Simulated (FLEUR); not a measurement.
Here is a FLEUR MaX-R8.1 (later development tree) calculation.

The input inp.xml:

```xml
<?xml version="1.0" encoding="UTF-8" standalone="no"?>
<fleurInput fleurInputVersion="0.39">
   <comment>
      Ta2C                                                                                                
   </comment>
   <calculationSetup>
      <cutoffs Kmax="4.93" Gmax="15.3" GmaxXC="15.3" numbands="0"/>
      <scfLoop itmax="60" minDistance="0.00001" maxIterBroyd="15" imix="Anderson" alpha="0.05" precondParam="0.0" spinf="2.0" sdNocoIR="T"/>
      <coreElectrons ctail="T" frcor="F" kcrel="0" coretail_lmax="0"/>
      <xcFunctional name="vwn" relativisticCorrections="F"/>
      <magnetism jspins="1"/>
      <soc l_soc="F" theta="0.0" phi="0.0" spav="F"/>
      <expertModes spex="0" secvar="F"/>
      <geometryOptimization l_f="F" forcealpha="1.0" forcemix="BFGS" epsdisp="0.00001" epsforce="0.00001"/>
      <ldaU l_linMix="F" mixParam="0.05" spinf="1.0"/>
   </calculationSetup>
   <cell>
      <bzIntegration valenceElectrons="58.0" mode="hist" fermiSmearingEnergy="0.00183747">
         <kPointListSelection listName="default-1"/>
         <!-- k-points included here -->
         <xi:include xmlns:xi="http://www.w3.org/2001/XInclude" href="kpts.xml"> </xi:include>
      </bzIntegration>
      <!-- symmetry operations included here -->
      <xi:include xmlns:xi="http://www.w3.org/2001/XInclude" href="sym.xml"> </xi:include>
      <bulkLattice scale="1.0">
         <bravaisMatrix>
            <row-1>    5.8693003703951403     0.0000000000000000     0.0000000000000000</row-1>
            <row-2>   -2.9346501851975701     5.0829632231769839     0.0000000000000000</row-2>
            <row-3>    0.0000000000000000     0.0000000000000000     9.3473413027214391</row-3>
         </bravaisMatrix>
      </bulkLattice>
   </cell>
   <atomSpecies>
      <species name="Tantalum (Ta)" element="Ta" atomicNumber="73">
         <mtSphere radius="2.36" gridPoints="781" logIncrement="0.017"/>
         <atomicCutoffs lmax="9" lnonsphr="9"/>
         <electronConfig flipSpins="F">
            <coreConfig>(1s1/2) (2s1/2) (2p1/2) (2p3/2) (3s1/2) (3p1/2) (3p3/2) (4s1/2) (3d3/2) (3d5/2) (4p1/2) (4p3/2) (4d3/2) (4d5/2)</coreConfig>
            <valenceConfig>(5s1/2) (5p1/2) (5p3/2) (6s1/2) (4f5/2) (4f7/2) (5d3/2) (5d5/2)</valenceConfig>
            <stateOccupation state="(5d3/2)" spinUp="0.600000" spinDown="0.600000"/>
            <stateOccupation state="(5d5/2)" spinUp="0.900000" spinDown="0.900000"/>
         </electronConfig>
         <energyParameters s="6" p="6" d="5" f="4"/>
         <lo type="SCLO" l="0" n="5" eDeriv="0"/>
         <lo type="SCLO" l="1" n="5" eDeriv="0"/>
         <lo type="SCLO" l="2" n="5" eDeriv="2"/>
         <lo type="SCLO" l="3" n="4" eDeriv="2"/>
      </species>
      <species name="Carbon (C)" element="C" atomicNumber="6">
         <mtSphere radius="1.46" gridPoints="483" logIncrement="0.021"/>
         <atomicCutoffs lmax="8" lnonsphr="8"/>
         <electronConfig flipSpins="F">
            <coreConfig>(1s1/2)</coreConfig>
            <valenceConfig>(2s1/2) (2p1/2) (2p3/2)</valenceConfig>
            <stateOccupation state="(2p1/2)" spinUp="0.333333" spinDown="0.333333"/>
            <stateOccupation state="(2p3/2)" spinUp="0.666667" spinDown="0.666667"/>
         </electronConfig>
         <energyParameters s="2" p="2" d="3" f="4"/>
         <lo type="SCLO" l="0" n="2" eDeriv="2"/>
         <lo type="SCLO" l="1" n="2" eDeriv="2"/>
         <lo type="SCLO" l="2" n="3" eDeriv="2"/>
      </species>
   </atomSpecies>
   <atomGroups>
      <atomGroup species="Tantalum (Ta)">
         <relPos label="                   1">-1.000/3.000 1.000/3.000 -.2520100000</relPos>
         <relPos label="                   2">1.000/3.000 -1.000/3.000 .2520100000</relPos>
         <force calculate="T" relaxXYZ="TTT"/>
      </atomGroup>
      <atomGroup species="Carbon (C)">
         <relPos label="                   3">.0000000000 .0000000000 .0000000000</relPos>
         <force calculate="T" relaxXYZ="TTT"/>
      </atomGroup>
   </atomGroups>
   <output dos="F" band="F" slice="F">
      <checks vchk="F" cdinf="F"/>
      <bandDOS minEnergy="-.5*Htr" maxEnergy="0.5*Htr" sigma="0.015" storeEVData="T"/>
      <vacuumDOS vacdos="F" integ="F" star="F" nstars="0" locx1="0.0" locy1="0.0" locx2="0.0" locy2="0.0" nstm="0" tworkf="0.0"/>
      <unfoldingBand unfoldBand="F" supercellX="1" supercellY="1" supercellZ="1"/>
      <plotting iplot="0" polar="F">
         <plot TwoD="T" vec1="  1.0  0.0  0.0" vec2="  0.0  1.0  0.0" vec3="  0.0  0.0  1.0" zero="  0.0  0.0  0.0" file="plot"/>
      </plotting>
      <chargeDensitySlicing numkpt="0" minEigenval="0.0" maxEigenval="0.0" nnne="0" pallst="F"/>
      <specialOutput eonly="F"/>
      <moessbauerParams electricFieldGradient="T" isomerShift="T" coreHyperfine="T" valenceHyperfine="T"/>
      <magneticCircularDichroism mcd="F" energyLo="-10.0" energyUp="0.0"/>
   </output>
  <!-- We include the file relax.xml here to enable relaxations (see documentation) -->
  <xi:include xmlns:xi="http://www.w3.org/2001/XInclude" href="relax.xml"> <xi:fallback/> </xi:include>
</fleurInput>
```

Contents of crystal.txt:

```
Ta2C
&input cartesian=F /
3.1059000000  0.0000000000  0.0000000000
-1.5529500000  2.6897883016  0.0000000000
0.0000000000  0.0000000000  4.9464000000
1.8897261246
1.0 1.0 1.0

3
73 0.6666666667  0.3333333333  0.7479900000
73 0.3333333333  0.6666666667  0.2520100000
6 0.0000000000  0.0000000000  0.0000000000

&kpt div1=10 div2=10 div3=6 gamma=T /
```

inp.xml (bands)

```
<?xml version="1.0" encoding="UTF-8" standalone="no"?>
<fleurInput fleurInputVersion="0.39">
   <comment>
      Ta2C                                                                                                
   </comment>
   <calculationSetup>
      <cutoffs Kmax="4.93" Gmax="15.3" GmaxXC="15.3" numbands="0"/>
      <scfLoop itmax="60" minDistance="0.00001" maxIterBroyd="15" imix="Anderson" alpha="0.05" precondParam="0.0" spinf="2.0" sdNocoIR="T"/>
      <coreElectrons ctail="T" frcor="F" kcrel="0" coretail_lmax="0"/>
      <xcFunctional name="vwn" relativisticCorrections="F"/>
      <magnetism jspins="1"/>
      <soc l_soc="F" theta="0.0" phi="0.0" spav="F"/>
      <expertModes spex="0" secvar="F"/>
      <geometryOptimization l_f="F" forcealpha="1.0" forcemix="BFGS" epsdisp="0.00001" epsforce="0.00001"/>
      <ldaU l_linMix="F" mixParam="0.05" spinf="1.0"/>
   </calculationSetup>
   <cell>
      <bzIntegration valenceElectrons="58.0" mode="hist" fermiSmearingEnergy="0.00183747">
         <kPointListSelection listName="path-1"/>
         <!-- k-points included here -->
         <xi:include xmlns:xi="http://www.w3.org/2001/XInclude" href="kpts.xml"> </xi:include>
      </bzIntegration>
      <!-- symmetry operations included here -->
      <xi:include xmlns:xi="http://www.w3.org/2001/XInclude" href="sym.xml"> </xi:include>
      <bulkLattice scale="1.0">
         <bravaisMatrix>
            <row-1>    5.8693003703951403     0.0000000000000000     0.0000000000000000</row-1>
            <row-2>   -2.9346501851975701     5.0829632231769839     0.0000000000000000</row-2>
            <row-3>    0.0000000000000000     0.0000000000000000     9.3473413027214391</row-3>
         </bravaisMatrix>
      </bulkLattice>
   </cell>
   <atomSpecies>
      <species name="Tantalum (Ta)" element="Ta" atomicNumber="73">
         <mtSphere radius="2.36" gridPoints="781" logIncrement="0.017"/>
         <atomicCutoffs lmax="9" lnonsphr="9"/>
         <electronConfig flipSpins="F">
            <coreConfig>(1s1/2) (2s1/2) (2p1/2) (2p3/2) (3s1/2) (3p1/2) (3p3/2) (4s1/2) (3d3/2) (3d5/2) (4p1/2) (4p3/2) (4d3/2) (4d5/2)</coreConfig>
            <valenceConfig>(5s1/2) (5p1/2) (5p3/2) (6s1/2) (4f5/2) (4f7/2) (5d3/2) (5d5/2)</valenceConfig>
            <stateOccupation state="(5d3/2)" spinUp="0.600000" spinDown="0.600000"/>
            <stateOccupation state="(5d5/2)" spinUp="0.900000" spinDown="0.900000"/>
         </electronConfig>
         <energyParameters s="6" p="6" d="5" f="4"/>
         <lo type="SCLO" l="0" n="5" eDeriv="0"/>
         <lo type="SCLO" l="1" n="5" eDeriv="0"/>
         <lo type="SCLO" l="2" n="5" eDeriv="2"/>
         <lo type="SCLO" l="3" n="4" eDeriv="2"/>
      </species>
      <species name="Carbon (C)" element="C" atomicNumber="6">
         <mtSphere radius="1.46" gridPoints="483" logIncrement="0.021"/>
         <atomicCutoffs lmax="8" lnonsphr="8"/>
         <electronConfig flipSpins="F">
            <coreConfig>(1s1/2)</coreConfig>
            <valenceConfig>(2s1/2) (2p1/2) (2p3/2)</valenceConfig>
            <stateOccupation state="(2p1/2)" spinUp="0.333333" spinDown="0.333333"/>
            <stateOccupation state="(2p3/2)" spinUp="0.666667" spinDown="0.666667"/>
         </electronConfig>
         <energyParameters s="2" p="2" d="3" f="4"/>
         <lo type="SCLO" l="0" n="2" eDeriv="2"/>
         <lo type="SCLO" l="1" n="2" eDeriv="2"/>
         <lo type="SCLO" l="2" n="3" eDeriv="2"/>
      </species>
   </atomSpecies>
   <atomGroups>
      <atomGroup species="Tantalum (Ta)">
         <relPos label="                   1">-1.000/3.000 1.000/3.000 -.2520100000</relPos>
         <relPos label="                   2">1.000/3.000 -1.000/3.000 .2520100000</relPos>
         <force calculate="T" relaxXYZ="TTT"/>
      </atomGroup>
      <atomGroup species="Carbon (C)">
         <relPos label="                   3">.0000000000 .0000000000 .0000000000</relPos>
         <force calculate="T" relaxXYZ="TTT"/>
      </atomGroup>
   </atomGroups>
   <output dos="F" band="T" slice="F">
      <checks vchk="F" cdinf="F"/>
      <bandDOS minEnergy="-.5*Htr" maxEnergy="0.5*Htr" sigma="0.015" storeEVData="T"/>
      <vacuumDOS vacdos="F" integ="F" star="F" nstars="0" locx1="0.0" locy1="0.0" locx2="0.0" locy2="0.0" nstm="0" tworkf="0.0"/>
      <unfoldingBand unfoldBand="F" supercellX="1" supercellY="1" supercellZ="1"/>
      <plotting iplot="0" polar="F">
         <plot TwoD="T" vec1="  1.0  0.0  0.0" vec2="  0.0  1.0  0.0" vec3="  0.0  0.0  1.0" zero="  0.0  0.0  0.0" file="plot"/>
      </plotting>
      <chargeDensitySlicing numkpt="0" minEigenval="0.0" maxEigenval="0.0" nnne="0" pallst="F"/>
      <specialOutput eonly="F"/>
      <moessbauerParams electricFieldGradient="T" isomerShift="T" coreHyperfine="T" valenceHyperfine="T"/>
      <magneticCircularDichroism mcd="F" energyLo="-10.0" energyUp="0.0"/>
   </output>
  <!-- We include the file relax.xml here to enable relaxations (see documentation) -->
  <xi:include xmlns:xi="http://www.w3.org/2001/XInclude" href="relax.xml"> <xi:fallback/> </xi:include>
</fleurInput>
```

Potentials or basis: all-electron, FLAPW.

The run is started by

```bash
$ inpgen -f crystal.txt -profile fastHighL
$ # inp.xml edited to the form shown
$ fleur_MPI
$ fleur_MPI   # second run, on inp.xml (bands)
```

**Question.** What does it give for the band gap along the path?

**Answer.** None (metal or under the smearing width).

Levels at the corners of the path, in eV from the Fermi level:
```tsv
point	band 26	band 27	band 28	band 29	band 30	band 31	band 32	band 33
Γ	-3.59	-2.91	-0.05	0.47	0.47	1.09	1.09	2.33
M	-3.99	-3.69	-1.74	-0.24	3.27	3.40	4.58	4.97
K	-3.83	-2.49	-1.76	-1.76	2.53	2.53	3.60	4.09
Γ	-3.59	-2.91	-0.05	0.47	0.47	1.09	1.09	2.33
A	-3.83	-1.78	-1.55	-0.31	-0.31	2.89	2.89	3.40
L	-3.56	-2.51	-1.09	-0.95	1.53	1.55	4.22	4.75
H	-4.10	-1.51	-1.09	-1.09	1.22	2.34	2.34	5.06
A	-3.83	-1.78	-1.55	-0.31	-0.31	2.89	2.89	3.40
L	-3.56	-2.51	-1.09	-0.95	1.53	1.55	4.22	4.75
M	-3.99	-3.69	-1.74	-0.24	3.27	3.40	4.58	4.97
K	-3.83	-2.49	-1.76	-1.76	2.53	2.53	3.60	4.09
H	-4.10	-1.51	-1.09	-1.09	1.22	2.34	2.34	5.06
```

Caveat: spin-orbit coupling is left out, which moves the levels of the heavy elements.

The LDA band structure behind this (3 atoms in its input) took 3.1 min on one thread of Intel Xeon at 2.7 GHz. The command was `inpgen -f crystal.txt -profile fastHighL; fleur_MPI; fleur_MPI (bands)`. The host was shared, so the time is rough.
